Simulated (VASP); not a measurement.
NbSb2:

```
CELL_PARAMETERS angstrom
5.11950 -1.81595 0.00000
5.11950 1.81595 0.00000
-4.17531 0.00000 7.21149
ATOMIC_POSITIONS crystal
Nb 0.84300 0.84300 0.30400
Nb 0.15700 0.15700 0.69600
Sb 0.14200 0.14200 0.02700
Sb 0.85800 0.85800 0.97300
Sb 0.59600 0.59600 0.39300
Sb 0.40400 0.40400 0.60700
```

- Program: VASP 6.6.1
- Task: relaxation of cell and atoms
- Functional: PBEsol
- Potentials or basis: VASP PAW PBE potentials, release 64 (Nb_sv, Sb)
- Cutoff: 600 eV
- k mesh: 12 × 12 × 6
- Occupations: methfessel-paxton, width 0.1 eV
- Spin: no spin polarisation

At the start: pressure -0.5 GPa; volume 22.35 Å³/atom.

Q: Where does the relaxation end?

A: Over 10 steps the energy falls by 14.9 meV/atom and the volume is 22.16 Å³/atom (-0.8 %); space group C2/m (No. 12, to 0.05 Å).

The path:
| step | energy change (eV) | largest force (eV/Å) | pressure (GPa) | volume (Å³) |
| --- | --- | --- | --- | --- |
| 1 | 0.0000 | 0.7763 | -0.54 | 134.09 |
| 2 | -0.0581 | 0.2757 | 0.65 | 132.61 |
| 3 | -0.0581 | 0.2787 | 0.65 | 132.61 |
| 4 | -0.0774 | 0.1278 | -0.60 | 133.91 |
| 5 | -0.0777 | 0.1230 | -0.76 | 134.09 |
| 6 | -0.0864 | 0.1071 | 0.38 | 132.72 |
| 7 | -0.0866 | 0.1067 | 0.25 | 132.87 |
| 8 | -0.0894 | 0.0361 | -0.08 | 133.13 |
| 9 | -0.0894 | 0.0395 | -0.06 | 133.11 |
| 10 | -0.0895 | 0.0029 | 0.03 | 132.98 |

Final structure:
```xyz
6
Lattice="5.1152 -1.8078 0.0024 5.1152 1.8078 0.0024 -4.1681 0.0000 7.1881" Properties=species:S:1:pos:R:3 pbc="T T T"
Nb    7.3879    0.0000    2.2353
Nb   -1.3256    0.0000    4.9577
Sb    1.3726    0.0000    0.2567
Sb    4.6897    0.0000    6.9363
Sb    4.4744    0.0000    2.7826
Sb    1.5879    0.0000    4.4104
```

Caveat: the PAW data sets were made with another functional, which shifts forces and pressure a little.

The PBEsol cell relaxation behind this (6 atoms in its input) needed 28 min of wall time on 4 MPI ranks of Intel Xeon 6975P-C (Granite Rapids). Command: `mpirun -np 4 vasp_std > vasp.out`. The host was shared with other jobs, which can slow a run.
